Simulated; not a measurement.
The system is CrWN2.

```
W Cr N
1.0
     1.42846    0.82472    5.32955
    -1.42846    0.82472    5.32955
     0.00000   -1.64944    5.32955
W Cr N
1 1 2
Direct
  0.00161 0.00161 0.00161
  0.16791 0.16791 0.16791
  0.75263 0.75263 0.75263
  0.58305 0.58305 0.58305
```

The cell comes from a database or a generator and needn't be the stable form of this composition.

Base run:

- Program: an electronic-structure code
- Functional: PBEsol
- Potentials or basis: built-in PAW
- Cutoff: 420 eV (not typed: the program's choice for these potentials)
- k mesh: 9 × 9 × 9
- Occupations: fermi-dirac, width 0.05 eV
- Spin: collinear spin, ferromagnetic start
- Starting moments: [0.0, 2.2, 0.0, 0.0] μB
- Fixed moment: 2.2 μB

Its results: pressure -5.2 GPa; site moments W +0.05; Cr +1.80; N -0.00, +0.01 μB; largest force 0.397 eV/Å.

Problem. After a change of settings the same cell gave: pressure 7.2 GPa; site moments W +0.22; Cr +2.72; N +0.03, +0.08 μB; largest force 0.865 eV/Å. Which change was it?
A. fixed moment from 2.2 μB to 6 μB; moments at the start from [0.0, 2.2, 0.0, 0.0] to [0.0, 6.0, 0.0, 0.0]
B. fixed moment from 2.2 μB to 4.5 μB; moments at the start from [0.0, 2.2, 0.0, 0.0] to [0.0, 4.5, 0.0, 0.0]
C. fixed moment from 2.2 μB to 1.5 μB; moments at the start from [0.0, 2.2, 0.0, 0.0] to [0.0, 1.5, 0.0, 0.0]
D. fixed moment from 2.2 μB to 3.8 μB; moments at the start from [0.0, 2.2, 0.0, 0.0] to [0.0, 3.8, 0.0, 0.0]

Solution. D.

Caveats: the total moment is fixed, so each spin has its own Fermi level; a cell with one magnetic atom can't hold antiferromagnetic order, which such compounds often take; the PAW data sets come from PBE, with cores solved anew for the run's functional, which leaves a small shift of forces and pressure; the thresholds are loose for stress.

Cost: 7 timed runs behind this (PBEsol single point; inputs of 4 atoms) needed 4.8 to 8.1 s of wall time each (median 6.2 s), on 2 threads of Intel Xeon 6975P-C (Granite Rapids). Launch command: `dft run input.yaml --threads 2 --pin off --max-ram 5632MiB --backend cpu --events-out ev --progress --plain --runs-dir out`. The hosts were shared with other jobs. The program was a development build.
